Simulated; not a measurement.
## Equation of state of HfPt

```
Hf Pt
1.0
     3.23000    0.00000    0.00000
     0.00000    3.23000    0.00000
     0.00000    0.00000    3.23000
Hf Pt
1 1
Cartesian
  0.0000 0.0000 0.0000
  1.6150 1.6150 1.6150
```

The conventional cell has a = 3.230 Å, b = 3.230 Å, c = 3.230 Å, α = 90.00°, β = 90.00°, γ = 90.00°. Hf (atom 1) is surrounded by 8 Pt at 2.80 Å. Around Pt (atom 2) lie 8 Hf at 2.80 Å.

The cell comes from COD entry 1522741, which wasn't checked; take it as a given geometry.

No spin–orbit coupling, which matters for the heavy atoms here.

Levels of theory: DFT, PBE, all-electron LAPW, scalar-relativistic; DFT, PBE, PAW with the program's default frozen-core files, scalar-relativistic.

For LAPW: a Γ-centred 11×11×11 k mesh, Fermi–Dirac smearing of 0.03 eV, basis error target 1 meV/atom, no spin polarisation. PAW takes a cutoff of 420 eV at this cell. The runs share mesh, smearing and spin set-up. Plane-wave (PAW) pressures include the program's estimate of the Pulay term.

The cell above is scaled evenly, with fractional coordinates and shape held.

| V/V(cell) | V (Å³/atom) | P, LAPW (GPa) | P, PAW (GPa) | free energy over the lowest listed, PAW (meV/atom) |
| --- | --- | --- | --- | --- |
| 0.9500 | 16.007 | ? | ? | ? |
| 0.9750 | 16.428 | 28.01 | 28.00 | 144.2 |
| 1.0000 | 16.849 | 21.16 | 21.15 | 79.8 |
| 1.0250 | 17.270 | 15.08 | 15.06 | 32.3 |
| 1.0500 | 17.692 | 9.62 | 9.61 | 0.0 |

(1) Fill in the row V/V(cell) = 0.9500.

Results:

(1) P, LAPW (GPa) = 35.85, P, PAW (GPa) = 35.85, free energy over the lowest listed, PAW (meV/atom) = 227.9.

Time and hardware: 10 timed runs behind this (inputs of 2 atoms) took 3.2 to 25 s of wall time each (median 14 s), on one thread of Intel Xeon 6975P-C (Granite Rapids). Launch command: `dft run input.yaml --threads 1 --pin off --max-ram 2048MiB --backend cpu --events-out ev --progress --plain --runs-dir out`. The hosts were shared, and the program was a development build.
